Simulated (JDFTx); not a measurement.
**SiOs under changes of volume**

One of the cells (12.677 Å³/atom); the others are scaled copies at fixed shape and fractional positions:

```
CELL_PARAMETERS angstrom
2.93779 0.00000 0.00000
0.00000 2.93779 0.00000
0.00000 0.00000 2.93779
ATOMIC_POSITIONS crystal
Os 0.00000 0.00000 0.00000
Si 0.50000 0.50000 0.50000
```

The cell comes from a database or a generator and needn't be the stable form of this composition.

* Program: JDFTx 1.7.0 (patched build)
* Functional: PBE
* Potentials or basis: PseudoDojo-SR-PBE-0.5-standard
* Cutoff: 1007 eV
* Density cutoff: 4027 eV
* k mesh: 9 × 9 × 9
* Occupations: fermi-dirac, width 0.05 eV
* Spin: no spin polarisation

```tsv
volume (Å³/atom)	energy over the lowest point (meV/atom)	pressure (GPa)
11.917	?	?
12.170	46.56	20.6
12.424	20.07	13.0
12.677	4.95	6.2
12.931	0.00	0.2
13.185	4.00	-5.1
13.438	15.83	-9.8
```

Problem. What does the run at 11.917 Å³/atom give?

Solution. Energy over the lowest point 85.74 meV/atom; pressure 29.0 GPa.

Worked out: A Birch-Murnaghan fit of order 3 (a polynomial in V^(-2/3)) to the other rows has its minimum at 12.94 Å³/atom with B0 = V·E''(V) = 287 GPa and B' = 5.2. It gives 85.87 meV/atom at 11.917 Å³/atom, against the run's 85.74, and -dE/dV = 29.3 GPa, against 29.0.

Energies are extrapolated to zero smearing.

Run times: 7 timed runs behind this (PBE equation of state; inputs of 2 atoms) needed 21 to 24 s of wall time each (median 22 s), on one thread of Arm Neoverse V2. Launch command: `jdftx -c 1 -i SiOs.in -o SiOs.out`. The hosts were shared with other jobs.
